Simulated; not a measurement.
The system is TlCl.

```xyz
2
Lattice="3.8340 0.0000 0.0000 0.0000 3.8340 0.0000 0.0000 0.0000 3.8340" Properties=species:S:1:pos:R:3 pbc="T T T"
Tl    0.0000    0.0000    0.0000
Cl    1.9170    1.9170    1.9170
```

```yaml
Program: an electronic-structure code
Task: relaxation of cell and atoms
Functional: PBEsol
Potentials_or_basis: all-electron LAPW, scalar-relativistic
Basis_error_allowed: 0.001 eV/atom
k_mesh: 7 × 7 × 7
Occupations: fermi-dirac, width 0.05 eV
Spin: no spin polarisation
```

At the start: volume 28.18 Å³/atom.

Q: Where does the relaxation end?

A: Over 5 steps the energy falls by 6.2 meV/atom and the volume is 26.77 Å³/atom (-5.0 %); space group Pm-3m (No. 221, to 0.05 Å).

The path:
| step | energy change (eV) | largest force (eV/Å) | volume (Å³) |
| --- | --- | --- | --- |
| 1 | 0.0000 | 0.0000 | 56.36 |
| 2 | -0.0107 | 0.0000 | 54.57 |
| 3 | -0.0125 | 0.0000 | 53.42 |
| 4 | -0.0125 | 0.0000 | 53.55 |
| 5 | -0.0125 | 0.0000 | 53.55 |

Final structure:
```
Tl Cl
1.0
     3.76914    0.00000    0.00000
     0.00000    3.76914    0.00000
     0.00000    0.00000    3.76914
Tl Cl
1 1
Direct
  0.00000 0.00000 0.00000
  0.50000 0.50000 0.50000
```

Time and hardware: the PBEsol cell relaxation behind this (2 atoms in its input) needed 12 s of wall time on one thread of Arm Neoverse V2, with a peak memory of 0.27 GiB. Command: `dft run input.yaml --threads 1 --pin off --max-ram 3072MiB --backend cpu --events-out ev --progress --plain --runs-dir out`. The host was shared, and the program was a development build.
